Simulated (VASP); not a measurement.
# MgS (F-43m) in VASP: further runs

The runs below take MgS through single point, relaxation of cell and atoms, with SCAN+D3(BJ), LDA.

Program: VASP 6.6.1. These are calculated values, not measurements. Logs are shortened: lines on timing, memory, paths and dates and some standing lists are left out, and cuts for length are marked.

### Step 1. The structure

The structure is cubic, space group F-43m (No. 216). Conventional cell: a = 5.666 Å, b = 5.666 Å, c = 5.666 Å, α = 90.00°, β = 90.00°, γ = 90.00°. S (site symmetry -43m) is surrounded by 4 Mg at 2.45 Å. Around Mg (site symmetry -43m) lie 4 S at 2.45 Å.

The cell comes from a database or a generator and needn't be the stable form of this composition.

### Step 2. Single point, SCAN+D3(BJ)

File run.py:

```python
from ase.calculators.vasp import Vasp
from ase.dft.bandgap import bandgap
from ase.spacegroup import crystal

atoms = crystal(
    ['S', 'Mg'],
    basis=[[0.25, 0.25, 0.75], [0.0, 0.0, 0.0]],
    spacegroup=216,
    setting=1,
    cellpar=[5.66624009, 5.66624009, 5.66624009, 90.0, 90.0, 90.0],
    primitive_cell=True,
)
calc = Vasp(
    directory='calc',
    xc='scan',
    pp='PBE',
    setups={'base': 'minimal', 'S': '_h'},
    prec='Accurate',
    encut=900,
    ediff=1e-07,
    ismear=-5,
    sigma=0.05,
    lreal=False,
    lasph=True,
    nelm=60,
    algo='Normal',
    isif=2,
    lwave=False,
    lcharg=False,
    lmixtau=True,
    ivdw=12,
    kpts=[8, 8, 8],
    gamma=True,
    nbands=11,
)
atoms.calc = calc

print('energy (eV):', atoms.get_potential_energy())
print('free energy (eV):', atoms.get_potential_energy(force_consistent=True))
print('forces (eV/A):')
print(atoms.get_forces())
print('stress (eV/A^3, Voigt):', atoms.get_stress())
print('Fermi level (eV):', calc.get_fermi_level())
gap, top, bottom = bandgap(calc)
print('band gap (eV):', gap, 'from (spin, k, band)', top, 'to', bottom)
```

Potentials or basis: VASP PAW PBE potentials, release 64 (S_h, Mg).

Run with:

```console
$ python run.py
```

The program printed:

```text
energy (eV): -18.07599171
free energy (eV): -18.07599171
forces (eV/A):
[[-0. -0. -0.]
 [ 0.  0.  0.]]
stress (eV/A^3, Voigt): [ 0.00890436  0.00890436  0.00890436  0.          0.         -0.        ]
Fermi level (eV): 1.04579226
band gap (eV): 4.101100000000001 from (spin, k, band) (0, np.int64(0), np.int64(3)) to (0, np.int64(0), np.int64(4))
```

OUTCAR:

```text
ENCUT = 900.000000
   EDIFF = 1.00e-07
   METAGGA = SCAN
   PREC = Accurate
   ISIF = 2
   ISMEAR = -5
   NELM = 60
   IVDW = 12
   LASPH = .TRUE.
   LREAL = .FALSE.
 IVDW          = 12

 ion  position               nearest neighbor table
   1  0.750  0.750  0.750-   2 2.45   2 2.45   2 2.45   2 2.45
   2  0.000  0.000  0.000-   1 2.45   1 2.45   1 2.45   1 2.45

  LATTYP: Found a face centered cubic cell.
 ALAT       =     5.6662400900

  Lattice vectors:

 A1 = (   0.0000000000,   2.8331200450,   2.8331200450)
 A2 = (   2.8331200450,   0.0000000000,   2.8331200450)
 A3 = (   2.8331200450,   2.8331200450,   0.0000000000)

Analysis of symmetry for initial positions (statically):
=====================================================================
 Subroutine PRICEL returns:
 Original cell was already a primitive cell.

 Routine SETGRP: Setting up the symmetry group for a
 face centered cubic supercell.

 Subroutine GETGRP returns: Found 24 space group operations
 (whereof 24 operations were pure point group operations)
 out of a pool of 48 trial point group operations.

The static configuration has the point symmetry T_d .

Analysis of symmetry for dynamics (positions and initial velocities):
=====================================================================
 Subroutine PRICEL returns:
 Original cell was already a primitive cell.

 Routine SETGRP: Setting up the symmetry group for a
 face centered cubic supercell.

 Subroutine GETGRP returns: Found 24 space group operations
 (whereof 24 operations were pure point group operations)
 out of a pool of 48 trial point group operations.

The dynamic configuration has the point symmetry T_d .

 Subroutine INISYM returns: Found 24 space group operations
 (whereof 24 operations are pure point group operations),
 and found     1 'primitive' translations

----------------------------------------------------------------------------------------

                                     Primitive cell

  volume of cell :      45.4805

  direct lattice vectors                    reciprocal lattice vectors
     0.000000000  2.833120045  2.833120045    -0.176483874  0.176483874  0.176483874
     2.833120045  0.000000000  2.833120045     0.176483874 -0.176483874  0.176483874
     2.833120045  2.833120045  0.000000000     0.176483874  0.176483874 -0.176483874

  length of vectors
     4.006636791  4.006636791  4.006636791     0.305679036  0.305679036  0.305679036

  position of ions in fractional coordinates (direct lattice)
     0.750000000  0.750000000  0.750000000
     0.000000000  0.000000000  0.000000000

  ion indices of the primitive-cell ions
   primitive index   ion index
                 1           1
                 2           2

----------------------------------------------------------------------------------------

 KPOINTS: KPOINTS created by Atomic Simulation Env

Automatic generation of k-mesh.
 Grid dimensions read from file:
 generate k-points for:    8    8    8

 Generating k-lattice:

  Cartesian coordinates                     Fractional coordinates (reciprocal lattice)
    -0.022060484  0.022060484  0.022060484     0.125000000  0.000000000  0.000000000
     0.022060484 -0.022060484  0.022060484     0.000000000  0.125000000  0.000000000
     0.022060484  0.022060484 -0.022060484     0.000000000  0.000000000  0.125000000

  Length of vectors
     0.038209879  0.038209879  0.038209879

  Shift w.r.t. Gamma in fractional coordinates (k-lattice)
     0.000000000  0.000000000  0.000000000

 TETIRR: Found     76 inequivalent tetrahedra from     3072

 Subroutine IBZKPT returns following result:
 ===========================================

 Found     29 irreducible k-points:

 Following reciprocal coordinates:
            Coordinates               Weight
  0.000000  0.000000  0.000000      1.000000
  0.125000  0.000000  0.000000      8.000000
  0.250000  0.000000  0.000000      8.000000
  0.375000  0.000000  0.000000      8.000000
  0.500000  0.000000  0.000000      4.000000
  0.125000  0.125000  0.000000      6.000000
[... 16 lines left out ...]
  0.500000  0.250000  0.125000     48.000000
 -0.375000  0.250000  0.125000     24.000000
 [... further k-points ...]
   k-points           NKPTS =     29   k-points in BZ     NKDIM =     29   number of bands    NBANDS=     11
   number of dos      NEDOS =    301   number of ions     NIONS =      2
   total plane-waves  NPLWV =  64000
   dimension x,y,z NGX =    40 NGY =   40 NGZ =   40
   dimension x,y,z NGXF=    80 NGYF=   80 NGZF=   80
   ions per type =               1   1
   NGX,Y,Z   is equivalent  to a cutoff of  16.60, 16.60, 16.60 a.u.
   NGXF,Y,Z  is equivalent  to a cutoff of  33.19, 33.19, 33.19 a.u.
 SYSTEM =  unknown system
   PREC   = accura    normal or accurate (medium, high low for compatibility)
   ISTART =      0    job   : 0-new  1-cont  2-samecut
   ICHARG =      2    charge: 1-file 2-atom 10-const
   ISPIN  =      1    spin polarized calculation?
   LNONCOLLINEAR =      F non collinear calculations
   LSORBIT =      F    spin-orbit coupling
   LASPH  =      T    aspherical Exc in radial PAW
   ENCUT  =  900.0 eV  66.15 Ry    8.13 a.u.   9.80  9.80  9.80*2*pi/ulx,y,z
   NELM   =     60;   NELMIN=  2; NELMDL= -5     # of ELM steps
   EDIFF  = 0.1E-06   stopping-criterion for ELM
   LREAL  =      F    real-space projection
   EDIFFG = 0.1E-05   stopping-criterion for IOM
   NSW    =      0    number of steps for IOM
   IBRION =     -1    ionic relax: 0-MD 1-quasi-New 2-CG
   NFREE  =      0    steps in history (QN), initial steepest desc. (CG)
   ISIF   =      2    stress and relaxation
   ISYM   =      2    0-nonsym 1-usesym 2-fastsym
   POTIM  = 0.5000    time-step for ionic-motion
   TEBEG  =    0.0;   TEEND  =   0.0 temperature during run
   PSTRESS=    0.0 pullay stress
   NELECT =       8.0000    total number of electrons
   NUPDOWN=      -1.0000    fix difference up-down
   EMIN   =  10.00;   EMAX   =-10.00  energy-range for DOS
   EFERMI =   0.00;   METHOD = LEGACY
   ISMEAR =    -5;   SIGMA  =   0.05  broadening in eV -4-tet -1-fermi 0-gaus
   EFERMI_NEDOS =   21; number of points for ismear=-14 and -15
   IALGO  =     38    algorithm
   IMIX   =      4    mixing-type and parameters
     AMIX     =   0.40;   BMIX     =  1.00
     AMIX_MAG =   1.60;   BMIX_MAG =  1.00
  volume/ion in A,a.u.               =      22.74       153.46
  Fermi-wavevector in a.u.,A,eV,Ry     =   0.917269  1.733386 11.447692  0.841382
  Thomas-Fermi vector in A             =   2.042218
   LORBIT       =      0    0 simple, 1 ext, 2 COOP (PROOUT), +10 PAW based schemes
   METAGGA = SCAN    functional components
   LHFCALC =     F    Hartree Fock is set to
   AEXX    =    0.0000 exact exchange contribution
   IVDW    =    12    specifies the selected vdW correction
   LEPSILON=     F    determine dielectric tensor
   LRPA    =     F    only Hartree local field effects (RPA)
 non-spin polarized calculation
 Fermi weights with tetrahedron method with Bloechl corrections
  energy-cutoff  :      900.00
  volume of cell :       45.48
 maximum number of plane-waves:      2802
   NGX = 19   NGY = 19   NGZ = 19

 number of electron       8.0000000 magnetization

 Free energy of the ion-electron system (eV)
  ---------------------------------------------------
  ext. energy  EPLUGINS =         0.00000000
  ---------------------------------------------------
  free energy    TOTEN  =       -17.89919537 eV

  energy without entropy =      -17.89919537  energy(sigma->0) =      -17.89919537

 E-fermi :   1.0458     XC(G=0):  -8.8345

 val. band max:        0.9882802499   @ k =   0.0000   0.0000   0.0000
 cond. band min:       5.0894285385   @ k =   0.0000   0.0000   0.0000
 fundamental gap:      4.1011482886
 Fermi energy:         1.0457922556

 k-point     1 :       0.0000    0.0000    0.0000
  band No.  band energies     occupation
      1     -10.7663      2.00000
      2       0.9883      2.00000
      3       0.9883      2.00000
      4       0.9883      2.00000
      5       5.0894      0.00000
      6       9.5781      0.00000
      7       9.5781      0.00000
      8       9.5781      0.00000
      9      12.4546      0.00000
     10      12.4546      0.00000
     11      15.5985      0.00000

 k-point     2 :       0.1250    0.0000    0.0000
  band No.  band energies     occupation
      1     -10.6776      2.00000
      2       0.3320      2.00000
      3       0.9349      2.00000
      4       0.9349      2.00000
      5       5.7314      0.00000
      6       9.3917      0.00000
      7       9.7607      0.00000
      8       9.7607      0.00000
      9      11.9881      0.00000
     10      11.9881      0.00000
     11      14.8528      0.00000

 k-point     3 :       0.2500    0.0000    0.0000
  band No.  band energies     occupation
      1     -10.4483      2.00000
      2      -0.8447      2.00000
      3       0.8139      2.00000
      4       0.8139      2.00000
      5       6.6013      0.00000
      6       9.4225      0.00000
      7       9.7736      0.00000
      8       9.7736      0.00000
      9      12.0682      0.00000
     10      12.0682      0.00000
     11      13.9692      0.00000
[... 267 lines left out ...]
 k-point    23 :       0.5000    0.2500    0.1250
  band No.  band energies     occupation
      1     -10.0592      2.00000
      2      -1.5651      2.00000
      3      -0.2013      2.00000
      4       0.4347      2.00000
      5       7.5023      0.00000
      6       8.3960      0.00000
      7       9.5473      0.00000
      8      10.6845      0.00000
      9      12.5843      0.00000
     10      15.3545      0.00000
     11      15.7723      0.00000

 k-point    24 :      -0.3750    0.2500    0.1250
  band No.  band energies     occupation
      1      -9.9653      2.00000
      2      -1.7879      2.00000
      3      -0.3028      2.00000
      4       0.3390      2.00000
      5       7.5616      0.00000
      6       8.1140      0.00000
      7      10.4239      0.00000
      8      10.4663      0.00000
      9      13.1741      0.00000
     10      14.6095      0.00000
     11      15.9703      0.00000

 [... further k-points ...]

------------------------ aborting loop because EDIFF is reached ----------------------------------------

 Edisp (eV)   -0.17680

 E6    (eV) :    -0.1768

 E8    (eV) :     0.0000

  FORCE on cell =-STRESS in cart. coord.  units (eV):
  Direction    XX          YY          ZZ          XY          YZ          ZX
  --------------------------------------------------------------------------------------
  -------------------------------------------------------------------------------------
  Total      -0.40497    -0.40497    -0.40497    -0.00000    -0.00000    -0.00000
  in kB     -14.26636   -14.26636   -14.26636    -0.00000    -0.00000    -0.00000
  external pressure =      -14.27 kB  Pullay stress =        0.00 kB

 VOLUME and BASIS-vectors are now :
 -----------------------------------------------------------------------------
  energy-cutoff  :      900.00
  volume of cell :       45.48
      direct lattice vectors                 reciprocal lattice vectors
     0.000000000  2.833120045  2.833120045    -0.176483874  0.176483874  0.176483874
     2.833120045  0.000000000  2.833120045     0.176483874 -0.176483874  0.176483874
     2.833120045  2.833120045  0.000000000     0.176483874  0.176483874 -0.176483874

 POSITION                                       TOTAL-FORCE (eV/Angst)
 -----------------------------------------------------------------------------------
      4.24968      4.24968      4.24968        -0.000000     -0.000000     -0.000000
      0.00000      0.00000      0.00000         0.000000      0.000000      0.000000
 -----------------------------------------------------------------------------------
    total drift:                                0.000005      0.000005      0.000006

  FREE ENERGIE OF THE ION-ELECTRON SYSTEM (eV)
  ---------------------------------------------------
  free  energy   TOTEN  =       -18.0759917058 eV

  energy  without entropy=      -18.0759917058  energy(sigma->0) =      -18.07599171
```

INCAR:

```text
ENCUT = 900.000000
SIGMA = 0.050000
EDIFF = 1.00e-07
ALGO = Normal
METAGGA = SCAN
PREC = Accurate
ISIF = 2
ISMEAR = -5
NBANDS = 11
NELM = 60
IVDW = 12
LASPH = .TRUE.
LCHARG = .FALSE.
LWAVE = .FALSE.
LMIXTAU = .TRUE.
LREAL = .FALSE.
```

It took 2.3 min on 1 thread of AMD EPYC 9R45 (Zen 5), shared host; peak memory 0.24 GiB.

Results:

| Item | Value |
| --- | --- |
| Free energy | -18.0760 eV |
| Pressure | -1.4 GPa |
| Band gap on the k mesh | 4.10 eV, direct |
| Dispersion energy per atom | -0.088 eV |

Levels at points of the mesh, in eV from the valence-band top:
```tsv
k point	band 1	band 2	band 3	band 4	band 5	band 6	band 7	band 8
(0.00, 0.00, 0.00)	-11.75	0.00	0.00	0.00	4.10	8.59	8.59	8.59
(0.50, 0.00, 0.00)	-11.07	-3.14	-0.33	-0.33	5.77	8.21	8.21	9.21
(0.50, 0.50, 0.00)	-10.84	-2.81	-1.04	-1.04	4.32	6.25	12.05	13.21
```

Caveat: the PAW data sets were made with another functional, which shifts forces and pressure a little. SCAN opens gaps a little over a GGA but as a rule still falls short of measured ones.

(Continued in part 2 of 2.)
